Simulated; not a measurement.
# Re: a single-point run

The task is a single-point run on Re. The structure is shown as the input types it.

Method: DFT, PBE, all-electron PAW with datasets made for the crystal, scalar-relativistic.

2 further runs of the same task are left out: 2 that didn't finish. Runs told in other sessions of the task aren't counted.

## (1) The structure to begin with

It takes space group P6_3/mmc (No. 194, hexagonal). Conventional cell: a = 2.565 Å, b = 2.565 Å, c = 4.287 Å, α = 90.00°, β = 90.00°, γ = 120.00°. Re (site symmetry -6m2) has 12 Re at 2.56 to 2.61 Å in its first shell of neighbours.

Structure file:

```xyz
2
Lattice="2.5647 0.0000 0.0000 -1.2824 2.2211 0.0000 0.0000 0.0000 4.2869" Properties=species:S:1:pos:R:3 pbc="T T T"
Re    0.0000    1.4807    1.0717
Re    1.2824    0.7404    3.2151
```

## (2) The calculation

input.yaml

```yaml
crystal:
  lattice:
    - [2.5647146349, 0.0, 0.0]
    - [-1.2823573174, 2.2211080272, 0.0]
    - [0.0, 0.0, 4.28686]
  atoms:
    - { symbol: Re, position: [0.3333333333, 0.6666666667, 0.25] }
    - { symbol: Re, position: [0.6666666667, 0.3333333333, 0.75] }
kpoints:
  mp_grid: { grid: [1, 1, 1] }
scf:
  occupations: { method: fermi_dirac, width: 0.05 }
  max_iter: 75
hamiltonian:
  xc: pbe
  pseudopotentials: { kind: all_electron, datasets: crystal }
output:
  forces: true
  stress: true
  eigenvalues: true
  efg: { contact_densities: true }
```

Command:

```
> dft run input.yaml --threads 1 --pin off --max-ram 2048MiB --backend cpu --events-out ev --progress --plain --runs-dir out
```

Q: Will this input give a usable result? If not, why, and what should change?

The run converged and reported no error, with warnings (crystal datasets made, gradients without spin orbit). It gives a pressure of 279 GPa, which is large; a structure far from rest gives such values too, whatever the setting.

The suspect setting: kpoints.mp_grid.grid is [1, 1, 1]. The zone is sampled at a single point, which suits only large cells or molecules.

To check: set kpoints.mp_grid.grid to [18, 18, 10].

Of two timed runs behind this (inputs of 2 atoms), the shorter took 3.3 s of wall time and the longer 65 s, on one thread of Arm Neoverse V1. The hosts were shared, and the program was a development build.
